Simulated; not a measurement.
# CaPd: a single-point run

The task is a single-point run on CaPd. The structure is shown as the input types it.

Computed with an electronic-structure code (DFT, PBEsol, all-electron LAPW, scalar-relativistic, unless a step's input says otherwise).

## 1. The structure to begin with

It takes space group Pm-3m (No. 221, cubic). The conventional cell has a = 3.470 Å, b = 3.470 Å, c = 3.470 Å, α = 90.00°, β = 90.00°, γ = 90.00°. Around Ca (site symmetry m-3m) lie 8 Pd at 3.01 Å. Around Pd (site symmetry m-3m) lie 8 Ca at 3.01 Å.

As a file:

```
CELL_PARAMETERS angstrom
3.47027 0.00000 0.00000
0.00000 3.47027 0.00000
0.00000 0.00000 3.47027
ATOMIC_POSITIONS crystal
Ca 0.00000 0.00000 0.00000
Pd 0.50000 0.50000 0.50000
```

## 2. The calculation

input.yaml

```yaml
crystal:
  lattice:
    - [3.4702720944, 0.0, 0.0]
    - [0.0, 3.4702720944, 0.0]
    - [0.0, 0.0, 3.4702720944]
  atoms:
    - { symbol: Ca, position: [0.0, 0.0, 0.0] }
    - { symbol: Pd, position: [0.5, 0.5, 0.5] }
kpoints:
  mp_grid: { grid: [1, 1, 1] }
scf:
  occupations: { method: fermi_dirac, width: 0.05 }
  max_iter: 60
hamiltonian:
  xc: pbesol
  pseudopotentials: { kind: all_electron, lapw: { basis_error: 0.00025 } }
output:
  forces: true
  stress: true
  eigenvalues: true
```

The run is started by

```
$ dft run input.yaml --threads 1 --pin off --max-ram 2048MiB --backend cpu --events-out ev --progress --plain --runs-dir out
```

Q: Will this input give a usable result? If not, why, and what should change?

The run converged and reported no error. It gives a pressure of -20 GPa, which is large.

In the input, kpoints.mp_grid.grid is [1, 1, 1]. Band dispersion is ignored when only one k-point is used.

Run again and compare: set kpoints.mp_grid.grid to [12, 12, 12].

Run times: of two timed runs behind this (inputs of 2 atoms), the shorter took 2.4 s of wall time and the longer 23 s, on one thread of Arm Neoverse V1. The hosts were shared, and the program was a development build.
